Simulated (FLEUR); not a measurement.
SnS under changes of volume

One of the cells (24.389 Å³/atom); the others are scaled copies at fixed shape and fractional positions:

```xyz
2
Lattice="0.0000 2.9000 2.9000 2.9000 0.0000 2.9000 2.9000 2.9000 0.0000" Properties=species:S:1:pos:R:3 pbc="T T T"
Sn    2.9000    2.9000    2.9000
S     0.0000    0.0000    0.0000
```

Measurements of this composition are mostly on another form, of space group No. 62.

```yaml
Program: FLEUR MaX-R8.1 (later development tree)
Functional: PBEsol
Potentials_or_basis: all-electron
Basis: FLAPW
Kmax: 4.38 1/bohr
k_mesh: 8 × 8 × 8
Occupations: fermi-dirac, width 0.05 eV
Spin: no spin polarisation
```

```tsv
volume (Å³/atom)	energy over the lowest point (meV/atom)	gap on the mesh (eV)
22.926	3.98	0.73
23.413	0.00	0.71
23.901	0.07	0.68
24.389	3.78	0.66
24.877	10.78	0.63
25.365	?	?
25.852	33.38	0.45
```

Question: What does the run at 25.365 Å³/atom give?

Answer: Energy over the lowest point 20.75 meV/atom; gap on the mesh 0.54 eV.

Worked out: A Birch-Murnaghan fit of order 3 (a polynomial in V^(-2/3)) to the other rows has its minimum at 23.65 Å³/atom with B0 = V·E''(V) = 61 GPa and B' = 4.0. It gives 20.76 meV/atom at 25.365 Å³/atom, against the run's 20.75. A parabola through the other rows of the gap, of slope -3.88 eV per unit of ln V there, gives 0.54 eV, against the run's 0.54.

Energies are extrapolated to zero smearing.

Caveats: spin-orbit coupling is left out, which moves the levels of the heavy elements.

A mesh can miss the band edges.

Timing: 7 timed runs behind this (PBEsol equation of state; inputs of 2 atoms) took 33 to 36 s of wall time each (median 34 s), on one thread of Intel Xeon 6975P-C (Granite Rapids). Launch command: `inpgen -f crystal.txt -profile fastHighL; fleur_MPI`. The hosts were shared with other jobs, which can slow a run.
